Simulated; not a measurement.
A (001) slab of BaTiO3 (Pm-3m (No. 221)), 6 planes, outer planes BaO (top) and TiO2 (bottom), with 15 atoms (Ba3Ti3O9) in a surface cell of A = 15.760 Å², as cut from the bulk:

```
CELL_PARAMETERS angstrom
3.96986 0.00000 0.00000
0.00000 3.96986 0.00000
0.00000 0.00000 24.92472
ATOMIC_POSITIONS crystal
Ti 0.50000 0.50000 0.30091
O 0.50000 0.00000 0.30091
O 0.00000 0.50000 0.30091
Ba 0.00000 0.00000 0.38054
O 0.50000 0.50000 0.38054
Ti 0.50000 0.50000 0.46018
O 0.50000 0.00000 0.46018
O 0.00000 0.50000 0.46018
Ba 0.00000 0.00000 0.53982
O 0.50000 0.50000 0.53982
Ti 0.50000 0.50000 0.61946
O 0.50000 0.00000 0.61946
O 0.00000 0.50000 0.61946
Ba 0.00000 0.00000 0.69909
O 0.50000 0.50000 0.69909
```

All numbers below come from DFT PBEsol, scalar-relativistic, plane waves, PAW. Plane waves to 420 eV, a k mesh through Γ of 7×7×1 on the computed 15-atom cell and Gaussian smearing (0.05 eV); no spin polarisation. The cell repeats along c with a dipole correction in the vacuum.

Against the same 15 atoms in the bulk, the slab as cut lies 2.379 eV higher and the relaxed slab 2.088 eV higher.

(1) Work out the surface energy before and after relaxation.

(2) What is the ideal work of this cut, per area?

## Answers

(1) The slab has two faces, so γ = (E_slab − N·E_bulk)/(2A), the mean of both. As cut: 2.379/(2 × 15.760) = 0.0755 eV/Å², and 1 eV/Å² = 16.02 J/m², so γ = 1.21 J/m². Relaxed: 2.088/(2 × 15.760) = 0.0662 eV/Å² = 1.06 J/m². Relaxation recovers 12 % of the cost of cutting.

(2) Griffith's ideal work is 2γ: 2.42 J/m² if the new faces stay rigid, 2.12 J/m² if they relax. One thickness was run, 6 planes, so γ can still shift with it.

Wall-clock times, where recorded: PBEsol single point (2 runs, 5 to 15 atoms), 8.9 to 9.5 s each; PBEsol cell relaxation (5 atoms), 25 s; PBEsol relaxation (15 atoms), 44 s. They ran on 2 threads of various AMD EPYC, Arm Neoverse and Intel Xeon processors. Launch command: `dft run input.yaml --threads 2 --pin off --max-ram 5120MiB --backend cpu --events-out ev --progress --plain --runs-dir out`. This isn't a like-for-like benchmark. The hosts were shared with other jobs. The program was a development build.
